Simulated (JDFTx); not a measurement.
# NbC (Niobocarbide) (Fm-3m) in JDFTx: equation of state

How stiff is NbC (Niobocarbide) in PBEsol, and what volume does it want? The cell is scaled to several volumes.

All numbers are computed with JDFTx 1.7.0 (patched build); they aren't measurements. Logs are shortened: lines on timing, memory, paths and dates and some standing lists are left out, and cuts for length are marked. The log counts tension as positive stress, the text compression.

## (1) Starting point

Symmetry: Fm-3m, No. 225, cubic system. Conventional cell: a = 4.469 Å, b = 4.469 Å, c = 4.469 Å, α = 90.00°, β = 90.00°, γ = 90.00°. Nb (site symmetry m-3m) is surrounded by 6 C at 2.23 Å. Around C (site symmetry m-3m) lie 6 Nb at 2.23 Å.

## (2) Equation of state, PBEsol, 10.49 Å³/atom (volume scaled by 0.94)

NbC.in reads:

```
lattice \
    0.0000000000     4.1364860279     4.1364860279 \
    4.1364860279     0.0000000000     4.1364860279 \
    4.1364860279     4.1364860279     0.0000000000
coords-type Lattice
ion Nb     0.0000000000     0.0000000000     0.0000000000 1
ion C      0.5000000000     0.5000000000     0.5000000000 1

ion-species pseudo/Nb.upf
ion-species pseudo/C.upf
elec-cutoff 41 328
elec-ex-corr gga-PBEsol
kpoint-folding 10 10 10
elec-smearing Fermi 0.0018374661
elec-n-bands 14
electronic-SCF nIterations 100 energyDiffThreshold 1e-09
electronic-minimize nIterations 30 energyDiffThreshold 1e-7
forces-output-coords Cartesian

dump-name run.$VAR
dump End Ecomponents EigStats BandEigs Kpoints Forces Stress
```

Potentials or basis: PseudoDojo-SR-PBEsol-0.4.1-standard with smoothed tails.

Command:

```
$ jdftx -c 1 -i NbC.in -o NbC.out
```

What it wrote:

```text
*************** JDFTx 1.7.0 (patched build) ***************

Input parsed successfully to the following command list (including defaults):
[... the input with its defaults ...]

---------- Setting up symmetries ----------

Found 48 point-group symmetries of the bravais lattice
Found 48 space-group symmetries with basis
Applied RMS atom displacement 0 bohrs to make symmetries exact.

---------- Initializing the Grid ----------
R =
[            0      4.13649      4.13649  ]
[      4.13649            0      4.13649  ]
[      4.13649      4.13649            0  ]
unit cell volume = 141.555
G =
[  -0.759483   0.759483   0.759483  ]
[   0.759483  -0.759483   0.759483  ]
[   0.759483   0.759483  -0.759483  ]
Minimum fftbox size, Smin = [  48  48  48  ]
Chosen fftbox size, S = [  48  48  48  ]

---------- Initializing tighter grid for wavefunction operations ----------
R =
[            0      4.13649      4.13649  ]
[      4.13649            0      4.13649  ]
[      4.13649      4.13649            0  ]
unit cell volume = 141.555
G =
[  -0.759483   0.759483   0.759483  ]
[   0.759483  -0.759483   0.759483  ]
[   0.759483   0.759483  -0.759483  ]
Minimum fftbox size, Smin = [  36  36  36  ]
Chosen fftbox size, S = [  36  36  36  ]

---------- Exchange Correlation functional ----------
Initalized PBEsol GGA exchange.
Initalized PBEsol GGA correlation.

---------- Setting up pseudopotentials ----------
Width of ionic core gaussian charges (only for fluid interactions / plotting) set to 0

Reading pseudopotential file 'pseudo/Nb.upf':
  'Nb' pseudopotential, 'PBESOL' functional
  Generated using ONCVPSP code by D. R. Hamann
  13 valence electrons, 4 orbitals, 6 projectors, 1001 radial grid points, with lMax = 2
    4S    l: 0   occupation:  2.0   eigenvalue: -2.144371
    4P    l: 1   occupation:  6.0   eigenvalue: -1.267571
    4D    l: 2   occupation:  4.0   eigenvalue: -0.112300
    5S    l: 0   occupation:  1.0   eigenvalue: -0.147497
  Core radius for overlap checks: 1.37 bohrs.

Reading pseudopotential file 'pseudo/C.upf':
  'C' pseudopotential, 'PBESOL' functional
  Generated using ONCVPSP code by D. R. Hamann
  4 valence electrons, 2 orbitals, 4 projectors, 1001 radial grid points, with lMax = 1
    2S    l: 0   occupation:  2.0   eigenvalue: -0.501565
    2P    l: 1   occupation:  2.0   eigenvalue: -0.192331
  Core radius for overlap checks: 1.21 bohrs.

Initialized 2 species with 2 total atoms.

Folded 1 k-points by 10x10x10 to 1000 k-points.

---------- Setting up k-points, bands, fillings ----------
Reduced to 47 k-points under symmetry.
Computing the number of bands and number of electrons
Calculating initial fillings.
nElectrons:  17.000000   nBands: 14   nStates: 47

----- Setting up reduced wavefunction bases (one per k-point) -----
average nbasis = 1774.235 , ideal nbasis = 1774.984

---------- Setting up ewald sum ----------
Optimum gaussian width for ewald sums = 1.878720 bohr.
Real space sum over 1331 unit cells with max indices [  5  5  5  ]
Reciprocal space sum over 2197 terms with max indices [  6  6  6  ]

---------- Allocating electronic variables ----------
Initializing wave functions:  linear combination of atomic orbitals
Nb pseudo-atom occupations:   s ( 2 2 )  p ( 6 )  d ( 3 )
C pseudo-atom occupations:   s ( 2 )  p ( 2 )
	FillingsUpdate:  mu: +0.741582556  nElectrons: 17.000000
LCAOMinimize: Iter:   0  F: -63.1011584140194088  |grad|_K:  7.114e-03  alpha:  1.000e+00
	FillingsUpdate:  mu: +0.765301846  nElectrons: 17.000000
LCAOMinimize: Iter:   1  F: -63.1843917907080410  |grad|_K:  3.110e-04  alpha:  2.789e-01  linmin: -3.709e-01  cgtest:  7.569e-01
LCAOMinimize: Encountered beta<0, resetting CG.
[... 6 lines of inner loops ...]
	FillingsUpdate:  mu: +0.763273636  nElectrons: 17.000000
LCAOMinimize: Iter:   5  F: -63.1847181054940634  |grad|_K:  1.551e-07  alpha:  5.252e-01  linmin: -7.804e-04  cgtest:  3.147e-01
LCAOMinimize: Encountered beta<0, resetting CG.
LCAOMinimize: Converged (|Delta F|<1.000000e-06 for 2 iters).

-------- Electronic minimization -----------
Will mix electronic density at each iteration.
	FillingsUpdate:  mu: +0.763273636  nElectrons: 17.000000
	FillingsUpdate:  mu: +0.745275599  nElectrons: 17.000000
SCF: Cycle:  0   F: -63.234869829102486   dF: -5.015e-02   |Residual|: 4.404e-02   |deigs|: 3.930e-02
	FillingsUpdate:  mu: +0.742100631  nElectrons: 17.000000
SCF: Cycle:  1   F: -63.235719103304930   dF: -8.493e-04   |Residual|: 2.185e-02   |deigs|: 7.833e-03
	FillingsUpdate:  mu: +0.740155192  nElectrons: 17.000000
SCF: Cycle:  2   F: -63.235830768533944   dF: -1.117e-04   |Residual|: 4.474e-03   |deigs|: 4.247e-03
	FillingsUpdate:  mu: +0.739913502  nElectrons: 17.000000
SCF: Cycle:  3   F: -63.235836770158670   dF: -6.002e-06   |Residual|: 1.604e-03   |deigs|: 3.525e-04
	FillingsUpdate:  mu: +0.740169959  nElectrons: 17.000000
SCF: Cycle:  4   F: -63.235837755453502   dF: -9.853e-07   |Residual|: 5.733e-04   |deigs|: 3.712e-04
	FillingsUpdate:  mu: +0.740094859  nElectrons: 17.000000
SCF: Cycle:  5   F: -63.235837984480483   dF: -2.290e-07   |Residual|: 1.071e-04   |deigs|: 1.112e-04
	FillingsUpdate:  mu: +0.740075746  nElectrons: 17.000000
SCF: Cycle:  6   F: -63.235837996660429   dF: -1.218e-08   |Residual|: 1.043e-04   |deigs|: 4.457e-05
	FillingsUpdate:  mu: +0.740090325  nElectrons: 17.000000
SCF: Cycle:  7   F: -63.235838004621421   dF: -7.961e-09   |Residual|: 7.467e-06   |deigs|: 2.948e-05
	FillingsUpdate:  mu: +0.740089249  nElectrons: 17.000000
SCF: Cycle:  8   F: -63.235838005217190   dF: -5.958e-10   |Residual|: 9.180e-06   |deigs|: 1.510e-05
	FillingsUpdate:  mu: +0.740090725  nElectrons: 17.000000
SCF: Cycle:  9   F: -63.235838005425634   dF: -2.084e-10   |Residual|: 4.075e-06   |deigs|: 1.362e-05
SCF: Converged (|Delta E|<1.000000e-09 for 2 iters).

Setting wave functions to eigenvectors of Hamiltonian

# Stress tensor in Cartesian coordinates [Eh/a0^3]:
[ -0.000601168            0            0  ]
[            0 -0.000601168            0  ]
[            0            0 -0.000601168  ]

# Ionic positions in lattice coordinates:
ion Nb   0.000000000000000   0.000000000000000   0.000000000000000 1
ion C   0.500000000000000   0.500000000000000   0.500000000000000 1

# Forces in Cartesian coordinates:
force Nb   0.000000000000000  -0.000000000000000   0.000000000000000 1
force C   0.000000000000000  -0.000000000000000  -0.000000000000000 1

# Energy components:
   Eewald =      -58.1128340123591514
       EH =        6.9629172189116071
     Eloc =      -31.8683242999721656
      Enl =        7.6213248373385154
      Exc =      -15.1954217064026356
 Exc_core =        5.0655542105714426
       KE =       22.2910430977848506
-------------------------------------
     Etot =      -63.2357406541275253
       TS =        0.0000973512981096
-------------------------------------
        F =      -63.2358380054256344

IonicMinimize: Iter:   0  F: -63.235838005425634  |grad|_K:  8.274e-42
IonicMinimize: Converged (|grad|_K<1.000000e-04).

#--- Lowdin population analysis ---
# oxidation-state Nb +0.647
# oxidation-state C -0.606

Dumping 'run.eigStats' ...
	eMin: -1.298014 at state 0 ( [ +0.000000 +0.000000 +0.000000 ] spin 0 )
	HOMO: +0.736419 at state 41 ( [ +0.100000 +0.400000 -0.400000 ] spin 0 )
	mu  : +0.740091
	LUMO: +0.745780 at state 21 ( [ +0.000000 +0.200000 -0.200000 ] spin 0 )
	eMax: +1.222117 at state 46 ( [ +0.200000 +0.500000 -0.300000 ] spin 0 )
	HOMO-LUMO gap: +0.009360
	Optical gap  : +0.023679 at state 0 ( [ +0.000000 +0.000000 +0.000000 ] spin 0 )
Done!
[note: the HOMO, LUMO and gaps printed at the end count levels as full or empty at half filling, so they show a gap where a level is partly filled]
```

It took 24 s on 1 thread of Intel Xeon 6975P-C (Granite Rapids), shared host; peak memory 0.09 GiB.

Results:

| Property | Result |
| --- | --- |
| Free energy | -1720.7348 eV |
| Pressure | 17.7 GPa |
| Band gap on the k mesh | none (metal or under the smearing width) |
| Loewdin charges | Nb +0.65; C -0.61 e |

## (3) Equation of state, PBEsol, 10.71 Å³/atom (volume scaled by 0.96)

Edit NbC.in of step 2 so:

```diff
@@ -1,5 +1,5 @@
 lattice \
-    0.0000000000     4.1364860279     4.1364860279 \
-    4.1364860279     0.0000000000     4.1364860279 \
-    4.1364860279     4.1364860279     0.0000000000
+    0.0000000000     4.1656171711     4.1656171711 \
+    4.1656171711     0.0000000000     4.1656171711 \
+    4.1656171711     4.1656171711     0.0000000000
 coords-type Lattice
@@ -20,2 +20,2 @@
 dump-name run.$VAR
-dump End Ecomponents EigStats BandEigs Kpoints Forces Stress
+dump End Ecomponents EigStats BandEigs Kpoints Forces Stress ElecDensity Dtot KEdensity
```

Potentials or basis: PseudoDojo-SR-PBEsol-0.4.1-standard with smoothed tails.

Command:

```
$ jdftx -c 1 -i NbC.in -o NbC.out
```

It took 27 s on 1 thread of Intel Xeon 6975P-C (Granite Rapids), shared host; peak memory 0.1 GiB.

The run converged. Its results:

```yaml
Free_energy: -1720.7732 eV
Pressure: 9.8 GPa
Band_gap_on_the_k_mesh: none (metal or under the smearing width)
Loewdin_charges: Nb +0.66; C -0.61 e
```

## (4) Equation of state, PBEsol, 10.93 Å³/atom (volume scaled by 0.98)

Edit NbC.in of step 3 so:

```diff
@@ -1,5 +1,5 @@
 lattice \
-    0.0000000000     4.1656171711     4.1656171711 \
-    4.1656171711     0.0000000000     4.1656171711 \
-    4.1656171711     4.1656171711     0.0000000000
+    0.0000000000     4.1943464733     4.1943464733 \
+    4.1943464733     0.0000000000     4.1943464733 \
+    4.1943464733     4.1943464733     0.0000000000
 coords-type Lattice
```

Command:

```
$ jdftx -c 1 -i NbC.in -o NbC.out
```

It took 27 s on 1 thread of Intel Xeon 6975P-C (Granite Rapids), shared host; peak memory 0.11 GiB.

The run converged. Its results:

| Quantity | Value |
| --- | --- |
| Free energy | -1720.7905 eV |
| Pressure | 2.6 GPa |
| Band gap on the k mesh | none (metal or under the smearing width) |
| Loewdin charges | Nb +0.66; C -0.62 e |

## (5) Equation of state, PBEsol, 11.16 Å³/atom

Edit NbC.in of step 4 so:

```diff
@@ -1,5 +1,5 @@
 lattice \
-    0.0000000000     4.1943464733     4.1943464733 \
-    4.1943464733     0.0000000000     4.1943464733 \
-    4.1943464733     4.1943464733     0.0000000000
+    0.0000000000     4.2226875118     4.2226875118 \
+    4.2226875118     0.0000000000     4.2226875118 \
+    4.2226875118     4.2226875118     0.0000000000
 coords-type Lattice
```

Command:

```
$ jdftx -c 1 -i NbC.in -o NbC.out
```

Run time: 26 s. Hardware: 1 thread of Intel Xeon 6975P-C (Granite Rapids), shared host; peak memory 0.1 GiB.

The run converged. Its results:

```
Free energy            : -1720.7890 eV
Pressure               : -3.8 GPa
Band gap on the k mesh : none (metal or under the smearing width)
Loewdin charges        : Nb +0.67; C -0.63 e
```

## (6) Equation of state, PBEsol, 11.38 Å³/atom (volume scaled by 1.02)

Edit NbC.in of step 5 so:

```diff
@@ -1,5 +1,5 @@
 lattice \
-    0.0000000000     4.2226875118     4.2226875118 \
-    4.2226875118     0.0000000000     4.2226875118 \
-    4.2226875118     4.2226875118     0.0000000000
+    0.0000000000     4.2506531446     4.2506531446 \
+    4.2506531446     0.0000000000     4.2506531446 \
+    4.2506531446     4.2506531446     0.0000000000
 coords-type Lattice
```

Potentials or basis: PseudoDojo-SR-PBEsol-0.4.1-standard with smoothed tails.

Command:

```
$ jdftx -c 1 -i NbC.in -o NbC.out
```

What it wrote:

```text
*************** JDFTx 1.7.0 (patched build) ***************

Input parsed successfully to the following command list (including defaults):
[... the input with its defaults ...]

---------- Setting up symmetries ----------

Found 48 point-group symmetries of the bravais lattice
Found 48 space-group symmetries with basis
Applied RMS atom displacement 0 bohrs to make symmetries exact.

---------- Initializing the Grid ----------
R =
[            0      4.25065      4.25065  ]
[      4.25065            0      4.25065  ]
[      4.25065      4.25065            0  ]
unit cell volume = 153.602
G =
[  -0.739085   0.739085   0.739085  ]
[   0.739085  -0.739085   0.739085  ]
[   0.739085   0.739085  -0.739085  ]
Minimum fftbox size, Smin = [  52  52  52  ]
Chosen fftbox size, S = [  54  54  54  ]

---------- Initializing tighter grid for wavefunction operations ----------
R =
[            0      4.25065      4.25065  ]
[      4.25065            0      4.25065  ]
[      4.25065      4.25065            0  ]
[... 90 lines left out ...]

Setting wave functions to eigenvectors of Hamiltonian

# Stress tensor in Cartesian coordinates [Eh/a0^3]:
[  0.000325466            0            0  ]
[            0  0.000325466            0  ]
[            0            0  0.000325466  ]

# Ionic positions in lattice coordinates:
ion Nb   0.000000000000000   0.000000000000000   0.000000000000000 1
ion C   0.500000000000000   0.500000000000000   0.500000000000000 1

# Forces in Cartesian coordinates:
force Nb   0.000000000000000  -0.000000000000000   0.000000000000000 1
force C   0.000000000000000   0.000000000000000  -0.000000000000000 1

# Energy components:
   Eewald =      -56.5519974828288170
       EH =        7.4543379540124439
     Eloc =      -33.7319043711237185
      Enl =        7.6149770446387350
      Exc =      -15.1049713676571873
 Exc_core =        5.0655539964926612
       KE =       22.0169631271332698
-------------------------------------
     Etot =      -63.2370410993326146
       TS =        0.0001090536228935
-------------------------------------
        F =      -63.2371501529555076

IonicMinimize: Iter:   0  F: -63.237150152955508  |grad|_K:  3.946e-41
IonicMinimize: Converged (|grad|_K<1.000000e-04).

#--- Lowdin population analysis ---
# oxidation-state Nb +0.680
# oxidation-state C -0.637

Dumping 'run.eigStats' ...
	eMin: -1.367686 at state 0 ( [ +0.000000 +0.000000 +0.000000 ] spin 0 )
	HOMO: +0.671619 at state 41 ( [ +0.100000 +0.400000 -0.400000 ] spin 0 )
	mu  : +0.675576
	LUMO: +0.681042 at state 21 ( [ +0.000000 +0.200000 -0.200000 ] spin 0 )
	eMax: +1.132060 at state 46 ( [ +0.200000 +0.500000 -0.300000 ] spin 0 )
	HOMO-LUMO gap: +0.009423
	Optical gap  : +0.018636 at state 0 ( [ +0.000000 +0.000000 +0.000000 ] spin 0 )
Done!
[note: the HOMO, LUMO and gaps printed at the end count levels as full or empty at half filling, so they show a gap where a level is partly filled]
```

It took 27 s on 1 thread of Intel Xeon 6975P-C (Granite Rapids), shared host; peak memory 0.11 GiB.

Results:

| Quantity | Value |
| --- | --- |
| Free energy | -1720.7705 eV |
| Pressure | -9.6 GPa |
| Band gap on the k mesh | none (metal or under the smearing width) |
| Loewdin charges | Nb +0.68; C -0.64 e |

## (7) Equation of state, PBEsol, 11.60 Å³/atom (volume scaled by 1.04)

Edit NbC.in of step 6 so:

```diff
@@ -1,5 +1,5 @@
 lattice \
-    0.0000000000     4.2506531446     4.2506531446 \
-    4.2506531446     0.0000000000     4.2506531446 \
-    4.2506531446     4.2506531446     0.0000000000
+    0.0000000000     4.2782555619     4.2782555619 \
+    4.2782555619     0.0000000000     4.2782555619 \
+    4.2782555619     4.2782555619     0.0000000000
 coords-type Lattice
```

Command:

```
$ jdftx -c 1 -i NbC.in -o NbC.out
```

It took 29 s on 1 thread of Intel Xeon 6975P-C (Granite Rapids), shared host; peak memory 0.11 GiB.

It converged, with:

```
Free energy            : -1720.7367 eV
Pressure               : -14.8 GPa
Band gap on the k mesh : none (metal or under the smearing width)
Loewdin charges        : Nb +0.69; C -0.64 e
```

## (8) Equation of state, PBEsol, 11.83 Å³/atom (volume scaled by 1.06)

Edit NbC.in of step 7 so:

```diff
@@ -1,5 +1,5 @@
 lattice \
-    0.0000000000     4.2782555619     4.2782555619 \
-    4.2782555619     0.0000000000     4.2782555619 \
-    4.2782555619     4.2782555619     0.0000000000
+    0.0000000000     4.3055063320     4.3055063320 \
+    4.3055063320     0.0000000000     4.3055063320 \
+    4.3055063320     4.3055063320     0.0000000000
 coords-type Lattice
```

Command:

```
$ jdftx -c 1 -i NbC.in -o NbC.out
```

Run time: 28 s. Hardware: 1 thread of Intel Xeon 6975P-C (Granite Rapids), shared host; peak memory 0.11 GiB.

Results (log left out):

```
Free energy            : -1720.6892 eV
Pressure               : -19.5 GPa
Band gap on the k mesh : none (metal or under the smearing width)
Loewdin charges        : Nb +0.69; C -0.65 e
```

## (9) Equation of state, PBEsol

Potentials or basis: PseudoDojo-SR-PBEsol-0.4.1-standard with smoothed tails.

No new run: the results of the series are fitted here.

What came out:

```
Equilibrium volume                      : 11.03 Å³/atom
Bulk modulus                            : 320 GPa
Pressure derivative of the bulk modulus : 4.2
```

Energy against volume, from the lowest point:
| volume (Å³/atom) | energy (meV/atom) |
| --- | --- |
| 10.488 | 27.86 |
| 10.711 | 8.68 |
| 10.934 | 0.00 |
| 11.158 | 0.76 |
| 11.381 | 10.00 |
| 11.604 | 26.89 |
| 11.827 | 50.65 |
